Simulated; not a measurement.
# CuTe (Pmmn): one cell, many starting occupations (series 2), part 2 of 2

DFT+U has many self-consistent solutions. How far apart do the states of CuTe (Pmmn) lie when only the starting occupations change? Cell and atoms stay fixed.

DFT PBE+U (U_eff = 4 eV on Cu d, around-mean-field double counting), plane waves, PAW.

## Step 5: Random orbitals: fully mixed, one electron more

The input, input.yaml:

```yaml
crystal:
  lattice:
    - [3.09999976, 0.0, 6.85999947]
    - [0.0, 4.01999969, 0.0]
    - [0.0, 0.0, 13.71999894]
  atoms:
    - { symbol: Cu, position: [0.0, 0.5, 0.2245], spin: 0.3 }
    - { symbol: Cu, position: [0.5, 0.0, 0.0255], spin: 0.3 }
    - { symbol: Te, position: [0.0, 0.0, 0.1115] }
    - { symbol: Te, position: [0.5, 0.5, 0.1385] }
    - { symbol: Cu, position: [0.0, 0.5, 0.7245], spin: -0.3 }
    - { symbol: Cu, position: [0.5, 0.0, 0.5255], spin: -0.3 }
    - { symbol: Te, position: [0.0, 0.0, 0.6115] }
    - { symbol: Te, position: [0.5, 0.5, 0.6385] }
basis:
  ecutwfc: 420
  ecutrho_ratio: 4
kpoints:
  mp_grid: { grid: [6, 5, 6] }
hamiltonian:
  xc: pbe
  hubbard:
    sites:
      - { site: 0, l: d, u_eff: 4.0, starting_ns: [{ spin: up, occupation_matrix: s0up }, { spin: down, occupation_matrix: s0down }] }
      - { site: 1, l: d, u_eff: 4.0, starting_ns: [{ spin: up, occupation_matrix: s1up }, { spin: down, occupation_matrix: s1down }] }
      - { site: 4, l: d, u_eff: 4.0, starting_ns: [{ spin: up, occupation_matrix: s4up }, { spin: down, occupation_matrix: s4down }] }
      - { site: 5, l: d, u_eff: 4.0, starting_ns: [{ spin: up, occupation_matrix: s5up }, { spin: down, occupation_matrix: s5down }] }
    double_counting: amf
    occupation_matrices:
      s0up:
        matrix:
          - [0.97, 0.0, 0.0, 0.0, 0.0]
          - [0.0, 0.97, 0.0, 0.0, 0.0]
          - [0.0, 0.0, 0.97, 0.0, 0.0]
          - [0.0, 0.0, 0.0, 0.97, 0.0]
          - [0.0, 0.0, 0.0, 0.0, 0.97]
      s0down:
        matrix:
          - [0.97, 0.0, 0.0, 0.0, 0.0]
          - [0.0, 0.97, 0.0, 0.0, 0.0]
          - [0.0, 0.0, 0.97, 0.0, 0.0]
          - [0.0, 0.0, 0.0, 0.97, 0.0]
          - [0.0, 0.0, 0.0, 0.0, 0.97]
      s1up:
        matrix:
          - [0.97, 0.0, 0.0, 0.0, 0.0]
          - [0.0, 0.97, 0.0, 0.0, 0.0]
          - [0.0, 0.0, 0.97, 0.0, 0.0]
          - [0.0, 0.0, 0.0, 0.97, 0.0]
          - [0.0, 0.0, 0.0, 0.0, 0.97]
      s1down:
        matrix:
          - [0.97, 0.0, 0.0, 0.0, 0.0]
          - [0.0, 0.97, 0.0, 0.0, 0.0]
          - [0.0, 0.0, 0.97, 0.0, 0.0]
          - [0.0, 0.0, 0.0, 0.97, 0.0]
          - [0.0, 0.0, 0.0, 0.0, 0.97]
      s4up:
        matrix:
          - [0.97, 0.0, 0.0, 0.0, 0.0]
          - [0.0, 0.97, 0.0, 0.0, 0.0]
          - [0.0, 0.0, 0.97, 0.0, 0.0]
          - [0.0, 0.0, 0.0, 0.97, 0.0]
          - [0.0, 0.0, 0.0, 0.0, 0.97]
      s4down:
        matrix:
          - [0.97, 0.0, 0.0, 0.0, 0.0]
          - [0.0, 0.97, 0.0, 0.0, 0.0]
          - [0.0, 0.0, 0.97, 0.0, 0.0]
          - [0.0, 0.0, 0.0, 0.97, 0.0]
          - [0.0, 0.0, 0.0, 0.0, 0.97]
      s5up:
        matrix:
          - [0.97, 0.0, 0.0, 0.0, 0.0]
          - [0.0, 0.97, 0.0, 0.0, 0.0]
          - [0.0, 0.0, 0.97, 0.0, 0.0]
          - [0.0, 0.0, 0.0, 0.97, 0.0]
          - [0.0, 0.0, 0.0, 0.0, 0.97]
      s5down:
        matrix:
          - [0.97, 0.0, 0.0, 0.0, 0.0]
          - [0.0, 0.97, 0.0, 0.0, 0.0]
          - [0.0, 0.0, 0.97, 0.0, 0.0]
          - [0.0, 0.0, 0.0, 0.97, 0.0]
          - [0.0, 0.0, 0.0, 0.0, 0.97]
    ns_hold: until_converged
scf:
  occupations: { method: gaussian, width: 0.05 }
  lower_state_search: "off"
  max_iter: 150
output:
  forces: true
  stress: true
  eigenvalues: true
  populations: true
  hubbard:
    sites:
      - { site: 0, l: d }
      - { site: 1, l: d }
      - { site: 4, l: d }
      - { site: 5, l: d }
magnetization:
  spin_polarized: true
```

At this filling each channel is wholly full or empty, so no choice of orbitals remains. The typed matrices put 0.97 on the chosen orbitals and 0.02 on the others, and are held until the SCF converges, then released.

Started as:

```
$ dft run input.yaml --threads 4 --pin off --max-ram 6144MiB --backend cpu --events-out ev --progress --plain --runs-dir out
```

The log of the run, shortened:

```text
Warning: RAYON_NUM_THREADS=4 ignored (pool sized by the plan → 4); use --threads N
Cu: projections on atomic orbitals take those of the free atom [Ne] 3s2 3p6 3d10 4s1, of charge +0.00 (hamiltonian.pseudopotentials.projection_atoms); the dataset's partial waves leave at most 2.0e-6 of an orbital's norm unspanned inside its sphere
Te: projections on atomic orbitals take those of the free atom [Kr] 4d10 5s2 5p4, of charge +0.00 (hamiltonian.pseudopotentials.projection_atoms); the dataset's partial waves leave at most 7.8e-6 of an orbital's norm unspanned inside its sphere
[...]
Pseudopotentials: kind: paw
Pseudopotential: Cu, paw, valence charge 19, recommended cutoff 420 eV (normal), Cu.paw
Pseudopotential: Te, paw, valence charge 16, recommended cutoff 420 eV (normal), Te.paw
Functional definition: PBE
[...]
Crystal: 8 atoms, lattice volume = 170.979 Å³
Basis set: ecut = 420 eV, 3361 PW (Γ), exchange–correlation on 108×54×192 points (8 copies of the dense FFT grid, shifted against one another)
[...]
WARN: the starting moments were not kept: the SCF closed with an absolute magnetisation of 5.5e-7 μB, where they sum to 1.2 μB in size (4 sites). That is at most 0.1 of that sum. Measured as dr2_m measures the in/out step, that magnetisation stands 3.1e-14 eV from none, at or under the [...]
  Cu4 d_3D dn     Tr n = 4.8915  λ = 0.956 0.979 0.981 0.984 0.991  [yz 1.00 B2(1.00) | xy 1.00 A2(1.00) | xz 1.00 B1(1.00) | z2 1.00 A1(1.00) | x2-y2 1.00 A1(1.00)]
  specified occupation → Cu4 d_3D up: matrix, ‖Δ‖_F = 0.0326, Tr Δ = -0.0415, displaced = 0.0351, d_λ = 0.0326; orbital distance = 0.0000
  specified occupation → Cu4 d_3D dn: matrix, ‖Δ‖_F = 0.0326, Tr Δ = -0.0415, displaced = 0.0351, d_λ = 0.0326; orbital distance = 0.0000
  Cu5 d_3D: site group C2v (mm2)
  Cu5 d_3D up     Tr n = 4.8915  λ = 0.956 0.979 0.981 0.984 0.991  [yz 1.00 B2(1.00) | xy 1.00 A2(1.00) | xz 1.00 B1(1.00) | z2 1.00 A1(1.00) | x2-y2 1.00 A1(1.00)]
  Cu5 d_3D dn     Tr n = 4.8915  λ = 0.956 0.979 0.981 0.984 0.991  [yz 1.00 B2(1.00) | xy 1.00 A2(1.00) | xz 1.00 B1(1.00) | z2 1.00 A1(1.00) | x2-y2 1.00 A1(1.00)]
  specified occupation → Cu5 d_3D up: matrix, ‖Δ‖_F = 0.0326, Tr Δ = -0.0415, displaced = 0.0351, d_λ = 0.0326; orbital distance = 0.0000
  specified occupation → Cu5 d_3D dn: matrix, ‖Δ‖_F = 0.0326, Tr Δ = -0.0415, displaced = 0.0351, d_λ = 0.0326; orbital distance = 0.0000
  Tr n, λ and their labels are of the run-group-symmetrised matrices; stabiliser: 32 of 32 elements of G0×{1,Θ} (closed), max defect 1.4e-8 at τ = 2.9e-4
```

Run time: 35 s. Hardware: 4 threads of Arm Neoverse V2, shared host; peak memory 1.7 GiB.

Result: no gap, pressure 5.6 GPa, no moment over 0.05 μB in any sphere, largest force component 0.53 eV/Å, 4 symmetry operations imposed.

The shells' filling, with natural orbitals sorted by occupation:

| shell | channel | electrons | over 0.8 | 0.2 to 0.8 | under 0.2 |
| --- | --- | --- | --- | --- | --- |
| Cu 3d (atom 1) | up | 4.89 | 5 | 0 | 0 |
| Cu 3d (atom 1) | down | 4.89 | 5 | 0 | 0 |

## Step 6: Random orbitals: drawn by pairs, first filling

input.yaml, as its differences from that of step 5:

```diff
@@ -6,8 +6,8 @@
   atoms:
-    - { symbol: Cu, position: [0.0, 0.5, 0.2245], spin: 0.3 }
-    - { symbol: Cu, position: [0.5, 0.0, 0.0255], spin: 0.3 }
+    - { symbol: Cu, position: [0.0, 0.5, 0.2245], spin: 1.0 }
+    - { symbol: Cu, position: [0.5, 0.0, 0.0255], spin: 1.0 }
     - { symbol: Te, position: [0.0, 0.0, 0.1115] }
     - { symbol: Te, position: [0.5, 0.5, 0.1385] }
-    - { symbol: Cu, position: [0.0, 0.5, 0.7245], spin: -0.3 }
-    - { symbol: Cu, position: [0.5, 0.0, 0.5255], spin: -0.3 }
+    - { symbol: Cu, position: [0.0, 0.5, 0.7245], spin: -1.0 }
+    - { symbol: Cu, position: [0.5, 0.0, 0.5255], spin: -1.0 }
     - { symbol: Te, position: [0.0, 0.0, 0.6115] }
@@ -41,4 +41,4 @@
           - [0.0, 0.0, 0.97, 0.0, 0.0]
-          - [0.0, 0.0, 0.0, 0.97, 0.0]
-          - [0.0, 0.0, 0.0, 0.0, 0.97]
+          - [0.0, 0.0, 0.0, 0.73413, -0.41042]
+          - [0.0, 0.0, 0.0, -0.41042, 0.25587]
       s1up:
@@ -52,3 +52,3 @@
         matrix:
-          - [0.97, 0.0, 0.0, 0.0, 0.0]
+          - [0.02, 0.0, 0.0, 0.0, 0.0]
           - [0.0, 0.97, 0.0, 0.0, 0.0]
@@ -61,4 +61,4 @@
           - [0.0, 0.97, 0.0, 0.0, 0.0]
-          - [0.0, 0.0, 0.97, 0.0, 0.0]
-          - [0.0, 0.0, 0.0, 0.97, 0.0]
+          - [0.0, 0.0, 0.25587, -0.41042, 0.0]
+          - [0.0, 0.0, -0.41042, 0.73413, 0.0]
           - [0.0, 0.0, 0.0, 0.0, 0.97]
@@ -73,4 +73,4 @@
         matrix:
-          - [0.97, 0.0, 0.0, 0.0, 0.0]
-          - [0.0, 0.97, 0.0, 0.0, 0.0]
+          - [0.73413, -0.41042, 0.0, 0.0, 0.0]
+          - [-0.41042, 0.25587, 0.0, 0.0, 0.0]
           - [0.0, 0.0, 0.97, 0.0, 0.0]
@@ -85,3 +85,3 @@
           - [0.0, 0.0, 0.0, 0.0, 0.97]
-    ns_hold: until_converged
+    ns_hold: { iters: 12 }
 scf:
```

The typed matrices put 0.97 on the chosen orbitals and 0.02 on the others, and are held for 12 cycles.

Started as:

```
$ dft run input.yaml --threads 4 --pin off --max-ram 6144MiB --backend cpu --events-out ev --progress --plain --runs-dir out
```

The log of the run, shortened:

```text
Warning: crystal.symmetry: narrowed to the stabiliser of the occupation matrices — unitary ops 4 → 1, anti-unitary 4 → 0; lowered by the specified shells (site 0, l: d), (site 1, l: d), (site 4, l: d), (site 5, l: d); largest admitted image defect 4.4e-16, smallest excluded 7.1e-1 — at a [...]
Warning: RAYON_NUM_THREADS=4 ignored (pool sized by the plan → 4); use --threads N
Cu: projections on atomic orbitals take those of the free atom [Ne] 3s2 3p6 3d10 4s1, of charge +0.00 (hamiltonian.pseudopotentials.projection_atoms); the dataset's partial waves leave at most 2.0e-6 of an orbital's norm unspanned inside its sphere
Te: projections on atomic orbitals take those of the free atom [Kr] 4d10 5s2 5p4, of charge +0.00 (hamiltonian.pseudopotentials.projection_atoms); the dataset's partial waves leave at most 7.8e-6 of an orbital's norm unspanned inside its sphere
[...]
Pseudopotentials: kind: paw
Pseudopotential: Cu, paw, valence charge 19, recommended cutoff 420 eV (normal), Cu.paw
Pseudopotential: Te, paw, valence charge 16, recommended cutoff 420 eV (normal), Te.paw
Functional definition: PBE
[...]
Crystal: 8 atoms, lattice volume = 170.979 Å³
Basis set: ecut = 420 eV, 3361 PW (Γ), exchange–correlation on 108×54×192 points (8 copies of the dense FFT grid, shifted against one another)
[...]
WARN: the starting moments were not kept: the SCF closed with an absolute magnetisation of 3.1e-6 μB, where they sum to 4 μB in size (4 sites). That is at most 0.1 of that sum. Measured as dr2_m measures the in/out step, that magnetisation stands 2.0e-12 eV from none, at or under the [...]
WARN: hamiltonian.hubbard: on 4 of 8 specified blocks the occupation matrix of this SCF's result fails the test of the specified filling. At site 0 ↓ (sites count from 0 in the list of atoms of the cell that this SCF solves) the least filled combination of the orbitals specified full has [...]
  specified occupation → Cu1 d_3D dn: matrix, ‖Δ‖_F = 0.9648, Tr Δ = -0.9915, displaced = 0.5101, d_λ = 0.9361; orbital distance = 1.4142
  Cu4 d_3D: site group C2v (mm2)
  Cu4 d_3D up     Tr n = 4.8915  λ = 0.956 0.979 0.981 0.984 0.991  [yz 1.00 B2(1.00) | xy 1.00 A2(1.00) | xz 1.00 B1(1.00) | z2 1.00 A1(1.00) | x2-y2 1.00 A1(1.00)]
  Cu4 d_3D dn     Tr n = 4.8915  λ = 0.956 0.979 0.981 0.984 0.991  [yz 1.00 B2(1.00) | xy 1.00 A2(1.00) | xz 1.00 B1(1.00) | z2 1.00 A1(1.00) | x2-y2 1.00 A1(1.00)]
  specified occupation → Cu4 d_3D up: matrix, ‖Δ‖_F = 0.9450, Tr Δ = -0.9915, displaced = 0.4958, d_λ = 0.9361; orbital distance = 0.7047
  specified occupation → Cu4 d_3D dn: matrix, ‖Δ‖_F = 0.0326, Tr Δ = -0.0415, displaced = 0.0351, d_λ = 0.0326; orbital distance = 0.0000
  Cu5 d_3D: site group C2v (mm2)
  Cu5 d_3D up     Tr n = 4.8915  λ = 0.956 0.979 0.981 0.984 0.991  [yz 1.00 B2(1.00) | xy 1.00 A2(1.00) | xz 1.00 B1(1.00) | z2 1.00 A1(1.00) | x2-y2 1.00 A1(1.00)]
  Cu5 d_3D dn     Tr n = 4.8915  λ = 0.956 0.979 0.981 0.984 0.991  [yz 1.00 B2(1.00) | xy 1.00 A2(1.00) | xz 1.00 B1(1.00) | z2 1.00 A1(1.00) | x2-y2 1.00 A1(1.00)]
  specified occupation → Cu5 d_3D up: matrix, ‖Δ‖_F = 0.9624, Tr Δ = -0.9915, displaced = 0.5101, d_λ = 0.9361; orbital distance = 1.4142
  specified occupation → Cu5 d_3D dn: matrix, ‖Δ‖_F = 0.0326, Tr Δ = -0.0415, displaced = 0.0351, d_λ = 0.0326; orbital distance = 0.0000
  Tr n, λ and their labels are of the run-group-symmetrised matrices; stabiliser: 32 of 32 elements of G0×{1,Θ} (closed), max defect 9.1e-7 at τ = 6.9e-5
```

It took 3.7 min on 4 threads of Arm Neoverse V2, shared host; peak memory 2.3 GiB.

Result: no gap, pressure 5.6 GPa, no moment over 0.05 μB in any sphere, largest force component 0.53 eV/Å, 1 symmetry operation imposed. The program reports that the typed filling wasn't kept.

How the shells are filled (orbitals counted by the eigenvalues of the occupation matrices):

| shell | channel | electrons | over 0.8 | 0.2 to 0.8 | under 0.2 |
| --- | --- | --- | --- | --- | --- |
| Cu 3d (atom 1) | up | 4.89 | 5 | 0 | 0 |
| Cu 3d (atom 1) | down | 4.89 | 5 | 0 | 0 |

## Step 7: Results

The summary covers parts 1 to 2.

Energies count from the lowest free state and have the smearing extrapolated to zero.

| start | energy (meV/atom) | gap (eV) | pressure (GPa) | largest moment (μB) | SCF cycles | time |
| --- | --- | --- | --- | --- | --- | --- |
| random orbitals: fully mixed, first filling | 0.0 | metal | 5.6 | 0.00 | 46 | 2.2 min |
| random orbitals: drawn by pairs, first filling (earlier series) | 0.0 | metal | 5.6 | 0.00 | 18 | 46 s |
| random orbitals: single harmonics, second filling | 0.0 | metal | 5.6 | 0.00 | 40 | 68 s |
| random orbitals: drawn by pairs, first filling | 0.0 | metal | 5.6 | 0.00 | 33 | 3.7 min |
| random orbitals: single harmonics, first filling | 0.0 | metal | 5.6 | 0.00 | 34 | 68 s |
| random orbitals: fully mixed, one electron more | 0.0 | metal | 5.6 | 0.00 | 21 | 35 s |

The 6 free runs end within about 1 meV/atom of each other. Around-mean-field double counting penalises high spin, so low-spin or metallic winners can come from that choice. The lowest state found need not be the ground state, and the geometry wasn't relaxed for any of them.
